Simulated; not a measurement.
The calculation used DFT PBE, scalar-relativistic, plane waves, PAW. All cells share a 420 eV cutoff and Γ-centred k meshes spaced at most about 0.3 Å⁻¹ (about 0.25 or finer for metals, 2π included). No spin polarisation.

All energies are static (0 K, no zero-point motion).

Compare these two cells of SnO, each relaxed at this level.

A.

Space group P6_3/mmc (No. 194). a = 3.424 Å, b = 3.424 Å, c = 6.382 Å, α = 90.00°, β = 90.00°, γ = 120.00°
```json
{"atom": "Sn", "site": "2c", "symmetry": "-6m2", "x": "0.3333", "y": "0.6667", "z": "0.2500"}
{"atom": "O", "site": "2a", "symmetry": "-3m.", "x": "0.0000", "y": "0.0000", "z": "0.0000"}
```

B.

Space group P6_3/mmc (No. 194). a = 3.469 Å, b = 3.469 Å, c = 6.438 Å, α = 90.00°, β = 90.00°, γ = 120.00°
```csv
atom,site,symmetry,x,y,z
Sn,2a,-3m.,0.0000,0.0000,0.0000
O,2d,-6m2,0.3333,0.6667,0.7500
```

Problem. Which placement of the atoms is lower in energy, and by how much?

Solution. A is lower, by 38 meV/atom. The two share one framework of sites and differ in which element sits where. A has the anti-nickel arsenide type, space group P6_3/mmc (No. 194), 16.2 Å³/atom and no gap on its mesh; B has the nickel arsenide type, space group P6_3/mmc (No. 194), 16.8 Å³/atom and no gap. Counting O atoms around Sn (those within 1.25 times the shortest such distance or 1.15 times the sum of covalent radii, 1.27 where that leaves under three; the shortest distance is added where it exceeds 1.18 times the sum of covalent radii), A has Sn 6 from 2.5 Å and B has Sn 6 from 2.6 Å. The denser one is the lower, and pressure would at first widen the difference. In A, Sn is surrounded by 6 O at 2.54 Å; O is surrounded by 6 Sn at 2.54 Å. In B, Sn has 6 O at 2.57 Å; around O lie 6 Sn at 2.57 Å. Both come from invented guesses. The lowest form computed isn't among them: it has the litharge type, space group P4/nmm (No. 129), 19.0 Å³/atom, is reached from a cell as deposited in COD and lies 0.49 eV/atom below the best shown.

The zero gap of P6_3/mmc at 16.2 Å³/atom, P6_3/mmc at 16.8 Å³/atom may come from the functional, which often closes small gaps.
